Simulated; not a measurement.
**Relaxation of IrRh**

The calculation used an electronic-structure code, DFT r2SCAN, scalar-relativistic, plane waves, PAW. (500 eV cutoff, 12×12×12 k-mesh, Gaussian smearing of 0.10 eV, no spin polarisation)

What was changed: 2 of 4 Rh sites taken by Ir, cell and atoms relaxed.

Spin–orbit coupling is left out, which can shift energies with elements as heavy as these.

Command:

```bash
dft run input.yaml --threads 1 --pin off --max-ram 2560MiB --backend cpu --events-out ev --progress --plain --runs-dir out
```

Input:

```yaml
crystal:
  lattice:
    - [3.8221140527, 0.0, 0.0]
    - [0.0, -3.8221140527, 0.0]
    - [0.0, 0.0, -3.8221140527]
  atoms:
    - { symbol: Ir, position: [0.0, 0.5, 0.5] }
    - { symbol: Ir, position: [0.5, 0.0, 0.5] }
    - { symbol: Rh, position: [0.5, 0.5, 0.0] }
    - { symbol: Rh, position: [0.0, 0.0, 0.0] }
basis:
  ecutwfc: 500
kpoints:
  mp_grid: { grid: [12, 12, 12] }
hamiltonian:
  xc: r2scan
scf:
  occupations: { method: gaussian, width: 0.1 }
output:
  forces: true
  stress: true
  eigenvalues: true
relax:
  adjacent_minimum: "off"
  f_tol: 0.015
  max_steps: 60
  cell: { stress_tol: 0.15 }
```

F is the free energy. Steps run on the plane waves of an earlier cell, but the last one, and at times one on the way, on a freshly chosen basis, so a repeated geometry can differ a little in energy.

Steps:

```csv
step,F − F(1) (eV),largest force component (eV/Å),V (Å³/atom),P (GPa)
1,0.0000,0.000,13.959,-0.32
2,0.0000,0.000,13.926,0.48
3,-0.0003,0.000,13.948,-0.05
4,-0.0003,0.000,13.948,-0.05
```

Relaxed structure:

```cif
data_structure
_symmetry_space_group_name_H-M 'P 1'
_symmetry_Int_Tables_number 1
_cell_length_a 3.8180
_cell_length_b 3.8180
_cell_length_c 3.8273
_cell_angle_alpha 90.000
_cell_angle_beta 90.000
_cell_angle_gamma 90.000
_cell_volume 55.79
loop_
_atom_site_label
_atom_site_type_symbol
_atom_site_fract_x
_atom_site_fract_y
_atom_site_fract_z
_atom_site_occupancy
Ir1 Ir 0.00000 0.50000 0.50000 1
Ir2 Ir 0.50000 0.00000 0.50000 1
Rh1 Rh 0.50000 0.50000 0.00000 1
Rh2 Rh 0.00000 0.00000 0.00000 1
```

It takes space group P4/mmm (No. 123, tetragonal). Conventional cell: a = 2.700 Å, b = 2.700 Å, c = 3.827 Å, α = 90.00°, β = 90.00°, γ = 90.00°. Ir (site symmetry 4/mmm) has 4 Ir at 2.70 Å and 8 Rh at 2.70 Å as nearest neighbours. Rh (site symmetry 4/mmm) has 4 Rh at 2.70 Å and 8 Ir at 2.70 Å as nearest neighbours.

The run converged. Time: 3.4 min on 1 thread of Arm Neoverse V1, on a shared host, peak memory 0.76 GiB.